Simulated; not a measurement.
# Cu2Sb: straining the crystal, uniaxial strain along c

The task here is to estimate one member of a computed series from the others.

Computed with an electronic-structure code (DFT PBEsol, scalar-relativistic, plane waves, PAW, unless a step's input says otherwise).

2 further runs of the same task are left out: 2 set aside as unsound or not needed.

**The structure to begin with**

Symmetry: P4/nmm, No. 129, tetragonal system. The conventional cell has a = 3.958 Å, b = 3.958 Å, c = 6.042 Å, α = 90.00°, β = 90.00°, γ = 90.00°. Around Cu (site symmetry -4m2) lie 8 Cu at 2.54 to 2.80 Å and 4 Sb at 2.69 Å. Around Cu (site symmetry 4mm) lie 4 Cu at 2.54 Å and 5 Sb at 2.62 to 2.81 Å. Sb (site symmetry 4mm) has 9 Cu at 2.62 to 2.81 Å in its first shell of neighbours.

Coordinates:

```xyz
6
Lattice="3.9576 0.0000 0.0000 0.0000 3.9576 0.0000 0.0000 0.0000 6.0424" Properties=species:S:1:pos:R:3 pbc="T T T"
Cu    0.0000    0.0000    0.0000
Cu    1.9788    1.9788    0.0000
Cu    0.0000    1.9788    1.5954
Cu    1.9788    0.0000    4.4469
Sb    0.0000    1.9788    4.2148
Sb    1.9788    0.0000    1.8276
```

This cell was relaxed beforehand with the same method: volume 15.77 Å³/atom, gap on the mesh none (metal).

The unstrained cell was computed beforehand with the same settings: E(σ→0) = -39171.2266 eV for 6 atoms, gap none (metal).

The first run:

Input file input.yaml:

```yaml
crystal:
  lattice:
    - [3.9724623459, 0.0, 0.0]
    - [0.0, 3.9724623459, 0.0]
    - [0.0, 0.0, 5.9517318529]
  atoms:
    - { symbol: Cu, position: [0.0, 0.0, 0.0] }
    - { symbol: Cu, position: [0.5, 0.5, 0.0] }
    - { symbol: Cu, position: [0.0, 0.5, 0.2640430584] }
    - { symbol: Cu, position: [0.5, 0.0, 0.7359569416] }
    - { symbol: Sb, position: [0.0, 0.5, 0.6975427678] }
    - { symbol: Sb, position: [0.5, 0.0, 0.3024572322] }
basis:
  ecutwfc: 420
kpoints:
  mp_grid: { grid: [10, 10, 6] }
hamiltonian:
  xc: pbesol
scf:
  occupations: { method: gaussian, width: 0.1 }
output:
  forces: true
  stress: true
  eigenvalues: true
relax:
  adjacent_minimum: "off"
  f_tol: 0.008
  max_steps: 40
  cell: { stress_tol: 0.015, fix: [c, angles] }
```

On the command line:

```console
> dft run input.yaml --threads 1 --pin off --max-ram 2560MiB --backend cpu --events-out ev --progress --plain --runs-dir out
```

Among the steps run: Strain -1.5 %; Strain +1.5 %; At -3.0 %; Strain +3.0 %; Strain -4.5 %; The cell strained by +4.5 %.

One table of the session follows, with a row left open; its other results are not shown here.

Lengths are those of the vectors of the cell that was run; stresses in GPa:

| strain (%) | ΔE (meV/atom) | a (Å) | b (Å) | c (Å) |
| --- | --- | --- | --- | --- |
| -4.5 | 13.3 | 4.040 | 4.040 | 5.770 |
| -3.0 | 6.0 | 4.006 | 4.006 | 5.861 |
| -1.5 | 1.4 | 3.981 | 3.981 | 5.952 |
| +0.0 | 0.0 | 3.958 | 3.958 | 6.042 |
| +1.5 | 1.3 | 3.935 | 3.935 | 6.133 |
| +3.0 | ? | ? | ? | ? |
| +4.5 | 10.4 | 3.894 | 3.894 | 6.314 |

Q: Estimate the row for strain (%) = +3.0 from the others.

Worked estimate for «ΔE (meV/atom)». A straight line through the neighbours (1.5, 1.3) and (4.5, 10.4) gives 1.3 + (10.4 − 1.3) × (3.0 − 1.5) / (4.5 − 1.5) = 5.8; a parabola fitted to 3 rows on both sides gives 4.8.

As computed: ΔE (meV/atom): 4.7; a (Å): 3.914; b (Å): 3.914; c (Å): 6.224. In «ΔE (meV/atom)» the line misses by +1.1 and the parabola by +0.1.

ΔE is over the unstrained cell. Stress in GPa, positive in compression, on the Cartesian axes of the input. 

Wall time of the runs with 6 atoms in the input: PBEsol single point, 37 s on one thread of Arm Neoverse V1; PBEsol cell relaxation (7 runs), 72 s to 1.7 min each on one thread of Intel Xeon 6975P-C (Granite Rapids). The times give a sense of scale, and aren't a controlled comparison. The hosts were shared, and the program was a development build.
